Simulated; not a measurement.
# In2Au: the cost of one run

Program: an electronic-structure code. Level of theory: DFT PBE, scalar-relativistic, plane waves, PAW. These are calculated values, not measurements.

1 further run of the same task is left out (it didn't finish).

## 1. The system as given

Symmetry: Fm-3m, No. 225, cubic system. The conventional cell has a = 6.502 Å, b = 6.502 Å, c = 6.502 Å, α = 90.00°, β = 90.00°, γ = 90.00°. Around In (site symmetry -43m) lie 4 Au at 2.82 Å. Au (site symmetry m-3m) has 8 In at 2.82 Å as nearest neighbours.

Structure file:

```cif
data_structure
_symmetry_space_group_name_H-M 'P 1'
_symmetry_Int_Tables_number 1
_cell_length_a 4.5976
_cell_length_b 4.5976
_cell_length_c 4.5976
_cell_angle_alpha 60.000
_cell_angle_beta 60.000
_cell_angle_gamma 60.000
_cell_volume 68.72
loop_
_atom_site_label
_atom_site_type_symbol
_atom_site_fract_x
_atom_site_fract_y
_atom_site_fract_z
_atom_site_occupancy
In1 In 0.25000 0.25000 0.25000 1
In2 In 0.75000 0.75000 0.75000 1
Au1 Au 0.00000 0.00000 0.00000 1
```

Source of the structure: the Crystallography Open Database.

(A quick probe on a coarse mesh, which set the mesh and smearing, is not shown.)

## 3. Full relaxation

The input, input.yaml:

```yaml
crystal:
  lattice:
    - [0.0, 3.2509992982, 3.2509992982]
    - [3.2509992982, 0.0, 3.2509992982]
    - [3.2509992982, 3.2509992982, 0.0]
  atoms:
    - { symbol: In, position: [0.25, 0.25, 0.25] }
    - { symbol: In, position: [0.75, 0.75, 0.75] }
    - { symbol: Au, position: [0.0, 0.0, 0.0] }
basis:
  ecutwfc: 420
kpoints:
  mp_grid: { grid: [12, 12, 12] }
hamiltonian:
  xc: pbe
scf:
  occupations: { method: gaussian, width: 0.1 }
output:
  forces: true
  stress: true
  eigenvalues: true
relax:
  adjacent_minimum: "off"
  f_tol: 0.005
  max_steps: 80
  cell: { stress_tol: 0.05 }
```

The run is started by

```bash
$ dft run input.yaml --threads 4 --pin off --max-ram 10240MiB --backend cpu --events-out ev --progress --plain --runs-dir out
```

What time and memory should one allow on 4 threads of Arm Neoverse V2, shared host?

About 9.3 s, with a peak of 0.46 GiB.
